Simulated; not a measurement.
# Pt: one cell under several functionals

Aim: hold the geometry of Pt and change the functional (PBEsol, r²SCAN, PBE), with LAPW and PAW, to see how pressure and electronic structure move. Some runs scale the volume too.

Program: an electronic-structure code. Level of theory: DFT, scalar-relativistic, functionals as named in each step. These are calculated values, not measurements.

### Step 1. Starting point

It takes space group Fm-3m (No. 225, cubic). The conventional cell has a = 3.943 Å, b = 3.943 Å, c = 3.943 Å, α = 90.00°, β = 90.00°, γ = 90.00°. Pt (site symmetry m-3m) is surrounded by 12 Pt at 2.79 Å.

Structure file:

```
CELL_PARAMETERS angstrom
0.00000 1.97158 1.97158
1.97158 0.00000 1.97158
1.97158 1.97158 0.00000
ATOMIC_POSITIONS crystal
Pt 0.00000 0.00000 0.00000
```

### Step 2. PBEsol, LAPW

The input, input.yaml:

```yaml
crystal:
  lattice:
    - [0.0, 1.9715751809, 1.9715751809]
    - [1.9715751809, 0.0, 1.9715751809]
    - [1.9715751809, 1.9715751809, 0.0]
  atoms:
    - { symbol: Pt, position: [0.0, 0.0, 0.0] }
kpoints:
  mp_grid: { grid: [16, 16, 16] }
  band_path:
    path:
      - [0.0, 0.0, 0.0]
      - [0.5, 0.0, 0.5]
      - [0.625, 0.25, 0.625]
      - [0.375, 0.375, 0.75]
      - [0.0, 0.0, 0.0]
      - [0.5, 0.5, 0.5]
      - [0.5, 0.25, 0.75]
      - [0.5, 0.0, 0.5]
    npoints: 5
scf:
  occupations: { method: fermi_dirac, width: 0.05 }
hamiltonian:
  xc: pbesol
  pseudopotentials: { kind: all_electron, lapw: { basis_error: 0.00025 } }
output:
  forces: true
  stress: true
  eigenvalues: true
```

What it wrote, cut to the lines that bear on the results:

```text
LAPW: plane waves up to 8.979 Å⁻¹, error target 2.5e-4 eV per atom; small_component_spin mean_spin; Pt in spheres of 1.394 Å, 42 of its electrons in bands, Dirac shells []
[...]
Pseudopotentials: kind: all_electron
Pseudopotential: Pt, LAPW, valence charge 42, Koelling and Harmon's equation, gaussian nucleus
Functional definition: PBEsol
[...]
Crystal: 1 atoms, lattice volume = 15.327 Å³
Basis set: ecut = 307.1819224495704 eV, 169 PW (Γ), exchange–correlation at level 2
Bands: 26, of which v1, the nominal top of the filled ones, is band 21 counted from 1 (20 counted from 0)
Symmetry: 48 space group operations
Space group: Fm-3m (ITA 225), of the structure as read, at distance tolerance 2.5e-5 Å
k-points: 145 of 4096
[...]
SCF iter   1: F=—  HF=-500818.553268 eV  |F-HF|=—  |Δ(HF+E_count)|=         —  Δρ=3.21e-2  dr2=8.21e-2  ethr=1.95e-4  ⟨swp⟩=3.0  Hψ=23916  notcnv=0
[...]
the basis was enlarged: its passes take 1.3 MiB over the memory plan, 1 of 1 planned eigensolver slots
[...]
SCF iter   8: F=-500818.151634 eV  HF=-500818.151634 eV  |F-HF|=1.98e-8  |Δ(HF+E_count)|=   4.13e-8  Δρ=1.65e-5  dr2=3.28e-8  ethr=1.69e-9  ⟨swp⟩=2.0  Hψ=10926  notcnv=0
[...]
NSCF: frozen V_eff on 36 k-points
SCF converged after 8 iterations
Free energy (F): -500818.151634 eV
[...]
E sigma→0 (E₀):  -500818.142933 eV
Entropy (-TS):   -0.017403 eV (-17.403 meV/atom)
Fermi energy:    28.109101 eV
[...]
--- Forces (eV/Å), atoms counted from 1 ---
  atom   1  Pt     0.00000000    -0.00000000    -0.00000000
[...]
--- Stress (GPa, compression-positive) ---
       -5.260921      -0.000000       0.000000
       -0.000000      -5.260921      -0.000000
        0.000000      -0.000000      -5.260921
  P = ⅓ Tr σ = -5.2609 GPa (-52.609 kbar)
--- Band table (eV; the first three rows and the last of 145) ---
  k-point 0: bands = ["-274.9499", "-274.9499", "-274.9499", "-274.9130", "-274.9130", "-70.3740", "-38.9159", "-38.8857", "-38.8857", "-38.8857", "-38.8676", "-38.8676", "-38.8676", "-24.3304", "-24.3304", "-24.3304", "17.9998", "24.4061", "24.4061", "24.4061", "26.5322", "26.5322", [...]
[...]
```

Run time: 27 s. Hardware: 1 thread, shared host.

Result: pressure -5.26 GPa; no gap.

### Step 3. PBEsol, PAW

Changes to input.yaml since step 2:

```diff
@@ -24,3 +24,3 @@
   xc: pbesol
-  pseudopotentials: { kind: all_electron, lapw: { basis_error: 0.00025 } }
+  pseudopotentials: { kind: paw }
 output:
@@ -29 +29,2 @@
   eigenvalues: true
+  efg: { contact_densities: true }
```

What it wrote, cut to the lines that bear on the results:

```text
Pt: output.efg is read without spin–orbit coupling, which moves field gradients at and beside such atoms by some per cent and up to a factor of two; PAW files take it under magnetization.noncollinear and magnetization.spin_orbit
[...]
Pseudopotentials: kind: paw
Pseudopotential: Pt, paw, valence charge 18, recommended cutoff 420 eV (normal)
[... 1 set-up line as earlier in the session ...]
[...]
Crystal: 1 atoms, lattice volume = 15.327 Å³
Basis set: ecut = 420 eV, 307 PW (Γ), exchange–correlation on 40×40×40 points (8 copies of the dense FFT grid, shifted against one another)
Bands: 13, of which v1, the nominal top of the filled ones, is band 9 counted from 1 (8 counted from 0)
[... 2 set-up lines as earlier in the session ...]
k-points: 145 of 4096
[...]
NSCF: frozen V_eff on 36 k-points
SCF converged after 6 iterations
Free energy (F): -12383.821928 eV
[...]
E sigma→0 (E₀):  -12383.813220 eV
Entropy (-TS):   -0.017416 eV (-17.416 meV/atom)
Fermi energy:    22.709594 eV
[...]
--- Forces (eV/Å), atoms counted from 1 ---
  atom   1  Pt     0.00000000     0.00000000    -0.00000000
[...]
--- Stress (GPa, compression-positive) ---
       -5.228750       0.000000      -0.000000
       -0.000000      -5.228750      -0.000000
       -0.000000      -0.000000      -5.228750
  P = ⅓ Tr σ = -5.2287 GPa (-52.287 kbar)
--- PAW observables at the nuclei: V_zz in 10²¹ V/m², potentials from the cell's mean, atoms counted from 1 ---
  atom   1  Pt V_zz =    +0.000000   η = 0.0000   by run symmetry: forbidden
            electrostatic potential = -16128.555618 V   contact ρ = 12069299.839607 e/Å³
--- Band table (eV; the first three rows and the last of 145) ---
  k-point 0: bands = ["-75.7792", "-29.7365", "-29.7365", "-29.7365", "12.6036", "19.0062", "19.0062", "19.0062", "21.1326", "21.1326", "37.3319", "42.1761", "42.1761"]
[...]
```

It took 4.7 s on 1 thread, shared host.

This run gives: pressure -5.23 GPa; no gap.

### Step 4. PBEsol, LAPW, volume × 1.04

The input, input.yaml:

```yaml
crystal:
  lattice:
    - [0.0, 1.9975199349, 1.9975199349]
    - [1.9975199349, 0.0, 1.9975199349]
    - [1.9975199349, 1.9975199349, 0.0]
  atoms:
    - { symbol: Pt, position: [0.0, 0.0, 0.0] }
kpoints:
  mp_grid: { grid: [16, 16, 16] }
scf:
  occupations: { method: fermi_dirac, width: 0.05 }
hamiltonian:
  xc: pbesol
  pseudopotentials: { kind: all_electron, lapw: { basis_error: 0.00025 } }
output:
  forces: true
  stress: true
  eigenvalues: true
```

What it wrote, cut to the lines that bear on the results:

```text
LAPW: plane waves up to 8.843 Å⁻¹, error target 2.5e-4 eV per atom; small_component_spin mean_spin; Pt in spheres of 1.412 Å, 42 of its electrons in bands, Dirac shells []
[...]
[... 3 set-up lines as earlier in the session ...]
[...]
Crystal: 1 atoms, lattice volume = 15.941 Å³
Basis set: ecut = 297.9335045203437 eV, 169 PW (Γ), exchange–correlation at level 2
Bands: 26, of which v1, the nominal top of the filled ones, is band 21 counted from 1 (20 counted from 0)
[... 2 set-up lines as earlier in the session ...]
k-points: 145 of 4096
[...]
SCF iter   1: F=—  HF=-500818.525300 eV  |F-HF|=—  |Δ(HF+E_count)|=         —  Δρ=3.11e-2  dr2=8.24e-2  ethr=1.95e-4  ⟨swp⟩=3.0  Hψ=23872  notcnv=0
[...]
the basis was enlarged: its passes take 1.3 MiB over the memory plan, 1 of 1 planned eigensolver slots
[...]
SCF iter   8: F=-500818.113292 eV  HF=-500818.113292 eV  |F-HF|=2.49e-8  |Δ(HF+E_count)|=   4.17e-8  Δρ=1.74e-5  dr2=3.93e-8  ethr=1.99e-9  ⟨swp⟩=2.0  Hψ=10929  notcnv=0
[...]
SCF converged after 8 iterations
Free energy (F): -500818.113292 eV
[...]
E sigma→0 (E₀):  -500818.104051 eV
Entropy (-TS):   -0.018483 eV (-18.483 meV/atom)
Fermi energy:    26.724775 eV
[...]
--- Forces (eV/Å), atoms counted from 1 ---
  atom   1  Pt    -0.00000000    -0.00000000     0.00000000
[...]
--- Stress (GPa, compression-positive) ---
      -14.373752       0.000000      -0.000000
        0.000000     -14.373752       0.000000
       -0.000000       0.000000     -14.373752
  P = ⅓ Tr σ = -14.3738 GPa (-143.738 kbar)
--- Band table (eV; the first three rows and the last of 145) ---
[... band rows left out ...]
[...]
```

Run time: 23 s. Hardware: 1 thread, shared host.

Read from it: pressure -14.37 GPa; no gap.

### Step 5. PBEsol, PAW, volume × 1.04

Changes to input.yaml since step 4:

```diff
@@ -13,3 +13,3 @@
   xc: pbesol
-  pseudopotentials: { kind: all_electron, lapw: { basis_error: 0.00025 } }
+  pseudopotentials: { kind: paw }
 output:
@@ -18 +18,2 @@
   eigenvalues: true
+  efg: { contact_densities: true }
```

What it wrote, cut to the lines that bear on the results:

```text
Pt: output.efg is read without spin–orbit coupling, which moves field gradients at and beside such atoms by some per cent and up to a factor of two; PAW files take it under magnetization.noncollinear and magnetization.spin_orbit
[...]
[... 3 set-up lines as earlier in the session ...]
[...]
Crystal: 1 atoms, lattice volume = 15.941 Å³
Basis set: ecut = 420 eV, 331 PW (Γ), exchange–correlation on 40×40×40 points (8 copies of the dense FFT grid, shifted against one another)
Bands: 13, of which v1, the nominal top of the filled ones, is band 9 counted from 1 (8 counted from 0)
[... 2 set-up lines as earlier in the session ...]
k-points: 145 of 4096
[...]
SCF converged after 6 iterations
Free energy (F): -12383.783712 eV
[...]
E sigma→0 (E₀):  -12383.774463 eV
Entropy (-TS):   -0.018499 eV (-18.499 meV/atom)
Fermi energy:    21.533125 eV
[...]
--- Forces (eV/Å), atoms counted from 1 ---
  atom   1  Pt    -0.00000000     0.00000000     0.00000000
[...]
--- Stress (GPa, compression-positive) ---
      -14.344112       0.000000       0.000000
        0.000000     -14.344112       0.000000
        0.000000       0.000000     -14.344112
  P = ⅓ Tr σ = -14.3441 GPa (-143.441 kbar)
--- PAW observables at the nuclei: V_zz in 10²¹ V/m², potentials from the cell's mean, atoms counted from 1 ---
  atom   1  Pt V_zz =    +0.000000   η = 0.0000   by run symmetry: forbidden
            electrostatic potential = -16127.244727 V   contact ρ = 12069282.866060 e/Å³
--- Band table (eV; the first three rows and the last of 145) ---
  k-point 0: bands = ["-76.8174", "-30.7957", "-30.7957", "-30.7957", "11.8553", "18.0608", "18.0608", "18.0608", "20.0545", "20.0545", "36.2456", "40.8742", "40.8742"]
[...]
```

Wall time 3.4 s (1 thread, shared host).

In short: pressure -14.34 GPa; no gap.

### Step 6. r²SCAN, LAPW

The input, input.yaml:

```yaml
crystal:
  lattice:
    - [0.0, 1.9715751809, 1.9715751809]
    - [1.9715751809, 0.0, 1.9715751809]
    - [1.9715751809, 1.9715751809, 0.0]
  atoms:
    - { symbol: Pt, position: [0.0, 0.0, 0.0] }
kpoints:
  mp_grid: { grid: [16, 16, 16] }
  band_path:
    path:
      - [0.0, 0.0, 0.0]
      - [0.5, 0.0, 0.5]
      - [0.625, 0.25, 0.625]
      - [0.375, 0.375, 0.75]
      - [0.0, 0.0, 0.0]
      - [0.5, 0.5, 0.5]
      - [0.5, 0.25, 0.75]
      - [0.5, 0.0, 0.5]
    npoints: 5
scf:
  occupations: { method: fermi_dirac, width: 0.05 }
hamiltonian:
  xc: r2scan
  pseudopotentials: { kind: all_electron, lapw: { basis_error: 0.00025 } }
output:
  forces: true
  stress: true
  eigenvalues: true
```

What it wrote, cut to the lines that bear on the results:

```text
LAPW: plane waves up to 8.980 Å⁻¹, error target 2.5e-4 eV per atom; small_component_spin mean_spin; Pt in spheres of 1.394 Å, 42 of its electrons in bands, Dirac shells []
[...]
[... 2 set-up lines as earlier in the session ...]
Functional definition: r2SCAN
[...]
Crystal: 1 atoms, lattice volume = 15.327 Å³
Basis set: ecut = 307.2674021683514 eV, 169 PW (Γ), exchange–correlation at level 3
Bands: 26, of which v1, the nominal top of the filled ones, is band 21 counted from 1 (20 counted from 0)
[... 2 set-up lines as earlier in the session ...]
k-points: 145 of 4096
[...]
SCF iter   1: F=—  HF=-501015.295289 eV  |F-HF|=—  |Δ(HF+E_count)|=         —  Δρ=2.33e-2  dr2=4.16e-2  dr2_τ=1.74e0  ethr=9.86e-5  ⟨swp⟩=3.0  Hψ=24239  notcnv=0
[...]
the basis was enlarged: its passes take 7.8 MiB over the memory plan, 1 of 1 planned eigensolver slots
[...]
SCF iter   8: F=-501015.158690 eV  HF=-501015.158690 eV  |F-HF|=2.40e-8  |Δ(HF+E_count)|=   7.17e-7  Δρ=1.84e-5  dr2=4.98e-8  dr2_τ=9.38e-8  ethr=1.14e-9  ⟨swp⟩=3.0  Hψ=11596  notcnv=0
[...]
NSCF: frozen V_eff on 36 k-points
SCF converged after 8 iterations
Free energy (F): -501015.158690 eV
[...]
E sigma→0 (E₀):  -501015.150229 eV
Entropy (-TS):   -0.016920 eV (-16.920 meV/atom)
Fermi energy:    27.999275 eV
[...]
--- Forces (eV/Å), atoms counted from 1 ---
  atom   1  Pt    -0.00000000    -0.00000000    -0.00000000
[...]
--- Stress (GPa, compression-positive) ---
       -0.589757      -0.000000      -0.000000
       -0.000000      -0.589757      -0.000000
       -0.000000      -0.000000      -0.589757
  P = ⅓ Tr σ = -0.5898 GPa (-5.898 kbar)
--- Band table (eV; the first three rows and the last of 145) ---
[... band rows left out ...]
[...]
```

Wall time 35 s (1 thread, shared host).

In short: pressure -0.59 GPa; no gap.

[end of part 1 of 2]
